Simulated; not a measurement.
# CuO (Cccm): further runs

Runs on CuO. Level: PBE+U. Tasks: projected density of states.

All numbers are computed with an electronic-structure code; they aren't measurements. Logs are shortened: lines on timing, memory, paths and dates and some standing lists are left out, and cuts for length are marked.

## (1) Starting point

Symmetry: Cccm, No. 66, orthorhombic system. Conventional cell: a = 3.982 Å, b = 4.307 Å, c = 5.156 Å, α = 90.00°, β = 90.00°, γ = 90.00°. Cu (site symmetry 2/m) is surrounded by 4 O at 1.95 Å. O (site symmetry 222) has 4 Cu at 1.95 Å as nearest neighbours.

Measurements of this composition are mostly on another form, of space group No. 15.

## (2) Projected density of states, PBE+U

File input.yaml:

```yaml
crystal:
  lattice:
    - [1.990968, -2.15355, 0.0]
    - [1.990968, 2.15355, 0.0]
    - [0.0, 0.0, 5.155928]
  atoms:
    - { symbol: Cu, position: [0.5, 0.0, 0.0] }
    - { symbol: Cu, position: [0.0, 0.5, 0.5] }
    - { symbol: O, position: [0.5, 0.5, 0.25] }
    - { symbol: O, position: [0.5, 0.5, 0.75] }
hamiltonian:
  xc: pbe
  pseudopotentials: { kind: paw }
  hubbard: { sites: [{ species: Cu, l: d, u_eff: 3.0 }] }
kpoints:
  mp_grid: { grid: [9, 9, 5] }
scf:
  occupations: { method: fermi_dirac, width: 0.05 }
  n_extra_bands: 10
output:
  forces: true
  stress: true
  eigenvalues: true
  dos: { projected: true, de: 0.05, nscf_kmesh: { grid: [14, 14, 8] } }
```

Potentials or basis: built-in PAW.

The run is started by

```sh
dft run input.yaml --threads 2 --pin off --max-ram 5632MiB --backend cpu --events-out ev --progress --plain --runs-dir out
```

Output:

```text
Warning: RAYON_NUM_THREADS=2 ignored (pool sized by the plan → 2); use --threads N
Cu: projections on atomic orbitals take those of the free atom [Ne] 3s2 3p6 3d10 4s1, of charge +0.00 (hamiltonian.pseudopotentials.projection_atoms); the dataset's partial waves leave at most 2.0e-6 of an orbital's norm unspanned inside its sphere
O: projections on atomic orbitals take those of the free atom [He] 2s2 2p4, of charge +0.00 (hamiltonian.pseudopotentials.projection_atoms); the dataset's partial waves leave at most 1.9e-8 of an orbital's norm unspanned inside its sphere
scf.n_extra_bands = 10 over 25 filled bands (N_el = 50.0): the run solves 35 bands
Engine: dft, aarch64-unknown-linux-gnu
Pseudopotentials: kind: paw
Pseudopotential: Cu, paw, valence charge 19, recommended cutoff 420 eV (normal), Cu.paw
Pseudopotential: O, paw, valence charge 6, recommended cutoff 420 eV (normal), O.paw
Functional definition: PBE
  parameter kappa = 0.804
  parameter beta = 0.06672455060314922
  exchange = pbe_x(kappa = kappa, mu = beta*pi^2/3)
  correlation = pbe_c(beta = beta)
Crystal: 4 atoms, lattice volume = 44.214 Å³
Basis set: ecut = 420 eV, 841 PW (Γ), exchange–correlation on 40×40×72 points (8 copies of the dense FFT grid, shifted against one another)
Bands: 35, of which v1, the nominal top of the filled ones, is band 25 counted from 1 (24 counted from 0)
Symmetry: 8 space group operations
Space group: Cccm (ITA 66), of the structure as read, at distance tolerance 3.5e-5 Å
k-points: 75 of 405
Non-local potential: Cu, projectors of the file, l = 0: 3, l = 1: 2, l = 2: 3, l = 3: 1
Non-local potential: O, projectors of the file, l = 0: 2, l = 1: 2, l = 2: 1
PAW form: soft (Blöchl's): semilocal exchange-correlation on the pseudo side does not see the compensation charge
PAW one-centre angular grid: Cu, 590 points (default); XC on 64 Gauss nodes
PAW one-centre angular grid: O, 110 points (default); XC on 64 Gauss nodes
Initial density: superposition of atomic densities (chi_scale 0.1, normalization cell, long waves of neutral atoms under a Hubbard term (reshape's long-wave potential 0.00 eV rms, cloud 1.98 Å wide))
Initial wavefunctions: pseudopotential atomic-orbital guess
Functional: x = pbe(κ = 0.804, μ = 0.2195149727645171), c = pbe(β = 0.06672455060314922)
iter 1 solved again at ethr=2.09e-3 eV; its pass at ethr=3.10e-3 eV (dr2=1.05e0 eV) is discarded
SCF iter   1: F=—  HF=-14380.864829 eV  |F-HF|=—  |Δ(HF+E_count)|=         —  Δρ=6.39e-2  dr2=1.06e0  ethr=2.09e-3  ⟨swp⟩=1.1  Hψ=12971  notcnv=0
preconditioner: auto → Kerker (q_TF=auto, 2.785 Å⁻¹)  [metal: Δε(μ)=0.018 eV  Ē_g=16.164 eV  σ=0.050 eV  W_gap=0.09  n_scr=16 (ndim 8)  ℏωp=32.6 eV  f_vac=0.007  D(μ)=2.06/eV (n_scr^D=16)]
SCF iter   2: F=—  HF=-14381.071478 eV  |F-HF|=—  |Δ(HF+E_count)|=   2.07e-1  Δρ=5.98e-2  dr2=7.20e-1  ethr=2.09e-3  ⟨swp⟩=2.2  Hψ=4317  notcnv=0
SCF iter   3: F=—  HF=-14381.083917 eV  |F-HF|=—  |Δ(HF+E_count)|=   1.24e-2  Δρ=1.98e-2  dr2=4.72e-2  ethr=1.44e-3  ⟨swp⟩=2.1  Hψ=4578  notcnv=0  defer=223
SCF iter   4: F=—  HF=-14381.185314 eV  |F-HF|=—  |Δ(HF+E_count)|=   1.01e-1  Δρ=1.79e-2  dr2=6.98e-2  ethr=9.44e-5  ⟨swp⟩=2.0  Hψ=4648  notcnv=0  defer=223
SCF iter   5: F=—  HF=-14381.185381 eV  |F-HF|=—  |Δ(HF+E_count)|=   6.70e-5  Δρ=2.09e-3  dr2=1.41e-3  ethr=9.44e-5  ⟨swp⟩=2.0  Hψ=4412  notcnv=0  defer=223
SCF iter   6: F=—  HF=-14381.186624 eV  |F-HF|=—  |Δ(HF+E_count)|=   1.24e-3  Δρ=1.20e-3  dr2=3.83e-4  ethr=2.82e-6  ⟨swp⟩=2.0  Hψ=3867  notcnv=0  defer=223
SCF iter   7: F=—  HF=-14381.186946 eV  |F-HF|=—  |Δ(HF+E_count)|=   3.22e-4  Δρ=3.16e-4  dr2=4.97e-5  ethr=7.67e-7  ⟨swp⟩=2.4  Hψ=3523  notcnv=0  defer=223
SCF iter   8: F=—  HF=-14381.187000 eV  |F-HF|=—  |Δ(HF+E_count)|=   5.39e-5  Δρ=8.17e-5  dr2=4.10e-6  ethr=9.94e-8  ⟨swp⟩=2.1  Hψ=3504  notcnv=0  defer=223
SCF iter   9: F=—  HF=-14381.187003 eV  |F-HF|=—  |Δ(HF+E_count)|=   3.45e-6  Δρ=1.92e-5  dr2=1.54e-7  ethr=8.20e-9  ⟨swp⟩=2.0  Hψ=3588  notcnv=0  defer=223
SCF iter  10: F=-14381.187003 eV  HF=-14381.187003 eV  |F-HF|=5.70e-9  |Δ(HF+E_count)|=   6.15e-8  Δρ=3.71e-6  dr2=5.36e-9  ethr=2.00e-10  ⟨swp⟩=8.1  Hψ=11768  notcnv=0
SCF 1 converged in 10 iterations: F = -14381.187003 eV  dr2 = 5.36e-9
NSCF: frozen V_eff on 285 k-points
SCF converged after 10 iterations
Free energy (F): -14381.187003 eV
Harris-Foulkes:  -14381.187003 eV  (|F-HF|=5.70e-9)
Internal energy: -14381.168085 eV  (E = F + TS)
E sigma→0 (E₀):  -14381.177544 eV
Entropy (-TS):   -0.018918 eV (-4.729 meV/atom)
Fermi energy:    10.556878 eV
--- Per-component energies (eV) ---
  E_band       = -941.102662
  E_kinetic    = 942.660527
  E_local      = -10156.119183  (includes V_loc(G=0)·N_el)
  E_nonlocal   = 882.151447
  E_hartree    = 4403.567766
  E_xc         = -323.095923
  E_vxc        = -414.672347  (∫ρ·V_xc dr)
  E_hubbard    = 1.305308  (on-site DFT+U / exact-exchange correction)
  E_vhub       = -25.802477  (the Hubbard potential's part of the band-sum identity)
  E_paw        = -3642.739806  (= ΣΔE_a)
  E_vpaw       = -976.459401  (= ΣTr[D̂ρ^β])
  E_aug_tail   = 0.005594  (compensation charges beyond the density's cutoff)
  E_ewald      = -6488.903815
  E_smearing   = -0.018918  (= −TS)
  E_closure    = 0.000000  (closes the sum)
  Σ components = -14381.187003   (vs F -14381.187003, Δ=0.00e0)
--- Forces (eV/Å), atoms counted from 1 ---
  atom   1  Cu     0.00000000    -0.00000000     0.00000000
  atom   2  Cu     0.00000000    -0.00000000     0.00000000
  atom   3  O      0.00000000    -0.00000000    -0.00000000
  atom   4  O      0.00000000     0.00000000     0.00000000
  max |Σ_I F_I| component: 1.89e-29 eV/Å
--- Stress (GPa, compression-positive) ---
        3.180239      -0.000000       0.000000
       -0.000000       2.515454       0.000000
        0.000000       0.000000       3.040815
  P = ⅓ Tr σ = 2.9122 GPa (29.122 kbar)
--- Band table (eV; the first three rows and the last of 75) ---
  k-point 0: bands = ["-101.4584", "-101.4580", "-58.9564", "-58.9562", "-58.9366", "-58.9308", "-58.6245", "-58.6241", "-9.0575", "-7.7278", "2.4262", "4.9537", "5.1117", "6.1995", "6.4894", "6.7430", "7.3425", "7.3555", "7.3626", "7.3796", "7.4407", "7.4597", "8.1315", "8.2760", "11.1685", "11.3648", "12.1527", "16.9778", "18.1373", "24.2487", "25.3590", "25.4805", "25.7342", "26.2757", "26.7638"]
  k-point 1: bands = ["-101.4583", "-101.4581", "-58.9564", "-58.9562", "-58.9361", "-58.9314", "-58.6244", "-58.6241", "-8.9506", "-7.8811", "2.7989", "5.0002", "5.1347", "6.0717", "6.5071", "6.5418", "6.7995", "6.8055", "7.3698", "7.4327", "7.9857", "8.0196", "8.0446", "8.0983", "11.0174", "11.1929", "12.6839", "16.0056", "19.4299", "24.3705", "25.1081", "25.5663", "25.6223", "26.3293", "26.3852"]
  k-point 2: bands = ["-101.4581", "-101.4581", "-58.9564", "-58.9563", "-58.9346", "-58.9328", "-58.6244", "-58.6242", "-8.6546", "-8.2498", "3.7937", "5.0890", "5.1054", "5.1630", "6.4434", "6.4507", "6.5025", "6.5296", "7.3903", "7.4131", "7.7773", "7.8621", "8.5803", "8.6317", "10.7519", "10.8366", "13.7246", "14.8354", "21.4360", "23.5192", "24.7579", "25.4657", "25.8811", "25.9134", "26.5552"]
  k-point 74: bands = ["-101.4570", "-101.4569", "-58.9678", "-58.9670", "-58.9319", "-58.9314", "-58.6332", "-58.6328", "-7.8101", "-7.6826", "4.2458", "4.5232", "4.7977", "5.0881", "5.2658", "5.3602", "6.7187", "6.9668", "7.4151", "7.4590", "8.0741", "8.1410", "8.5920", "8.6817", "9.6834", "10.5048", "14.4893", "15.6835", "20.8689", "21.1017", "22.5503", "22.9796", "25.4134", "25.6865", "27.1386"]
Occupation matrices written to <dir>
```

dos.tsv:

```text
# E-E_F[eV]	g_bin_mean(E)[states/eV]	N(E)
# format = dft-dos/2
# fermi_ev = 10.595082
# fermi_mp_grid = 14 14 8
# fermi_mp_shift = 0 0 0
# nscf_kmesh_grid = 14 14 8
# nscf_kmesh_shift = 0 0 0
# tetrahedron_fermi_ev = 10.594457
# g_bin_mean(E): the states in a bin one row spacing wide, centred on E, divided by that spacing. States that the method places at a single energy (under output.dos.method: tetrahedron, those of a tetrahedron whose four corners have one energy) are counted whole in the row whose bin holds that energy (on the edge of two bins, in the lower row). The sum of g_bin_mean over a run of rows, times the row spacing, is the number of states from half a spacing under the first of them to half a spacing over the last (a plain sum, not the trapezoid rule).
-112.553439	0.000000e0	0.000000e0
-112.503439	0.000000e0	0.000000e0
-112.453439	0.000000e0	0.000000e0
-112.403439	0.000000e0	0.000000e0
-112.353439	0.000000e0	0.000000e0
-112.303439	0.000000e0	0.000000e0
[... 2625 lines left out ...]
18.996561	0.000000e0	7.000000e1
19.046561	0.000000e0	7.000000e1
```

occupation_matrices:

```text
# The occupation matrices of the corrected shells as a run of the program 0.0.0 ended. An entry of
# hamiltonian.hubbard.sites starts from them by `starting_ns: <path of this file>`, where that key's refused
# combinations let it.
# Free energy -14381.187003 eV.
# projection_atom_Cu: [Ne] 3s2 3p6 3d10 4s1
[... 26 lines left out ...]
  site1_d:
    matrix:
      - [0.9925805870808596, -7.589415207398531e-19, -6.440160904563896e-17, 0.0004600896964621203, 0.009161489090602824]
      - [-7.589415207398531e-19, 0.8978860234304432, 0.10342468651242417, 8.538092108323347e-19, -1.0776969594505914e-16]
      - [-6.440160904563896e-17, 0.10342468651242417, 0.8815487714790446, 1.0833890208561403e-16, -1.8431436932253575e-18]
      - [0.0004600896964621203, 4.336808689942018e-19, 1.0834229021740305e-16, 0.9914334109918077, -0.0010330924025986176]
      - [0.009161489090602824, -1.0776969594505914e-16, -1.6263032587282567e-18, -0.0010330924025986176, 0.9720696846614472]
```

Run time: 14 s. Hardware: 2 threads of Arm Neoverse V1, shared host; peak memory 0.56 GiB.

Results:

| Quantity | Value |
| --- | --- |
| Free energy | -14381.1870 eV |
| Pressure | 2.9 GPa |
| Band gap on the k mesh | none (metal or under the smearing width) |
| Density of states at the Fermi level | 2.15 states/eV per cell |

Stress tensor (GPa, compression positive):
```
3.18 0.00 0.00
0.00 2.52 0.00
0.00 0.00 3.04
```

States per cell in windows of 1 eV (zero at the Fermi level; states under -8 eV left out):
```
from (eV)  total  Cu 3d  O 2p  Cu 4s  O 2s
     -8.0   0.66   0.18  0.41   0.05  0.00
     -7.0   3.10   1.00  1.84   0.22  0.02
     -6.0   4.94   2.18  2.63   0.07  0.02
     -5.0   3.21   1.78  1.33   0.05  0.03
     -4.0   8.81   8.17  0.50   0.10  0.03
     -3.0   6.83   4.12  2.34   0.27  0.03
     -2.0   0.68   0.42  0.21   0.02  0.02
     -1.0   1.90   1.00  0.75   0.03  0.09
      0.0   1.83   0.79  1.00   0.01  0.02
      1.0   0.03   0.00  0.01   0.01  0.01
      2.0   0.16   0.01  0.02   0.07  0.03
      3.0   0.51   0.02  0.08   0.20  0.05
      4.0   1.48   0.04  0.19   0.45  0.06
      5.0   1.61   0.04  0.25   0.83  0.02
      6.0   0.22   0.00  0.02   0.09  0.00
      7.0   0.20   0.00  0.01   0.08  0.01
```

Eigenvalues of the final occupation matrices:
```
  site  spin  trace               eigenvalues
site 1     1   4.74  0.79 0.97 0.99 0.99 1.00
site 2     1   4.74  0.79 0.97 0.99 0.99 1.00
```

Caveat: the pressure holds a Pulay correction of +0.6 GPa for the finite cutoff; the run has no spin polarisation; U without spin polarisation on a metal has little footing.

(Continued in part 2 of 2.)
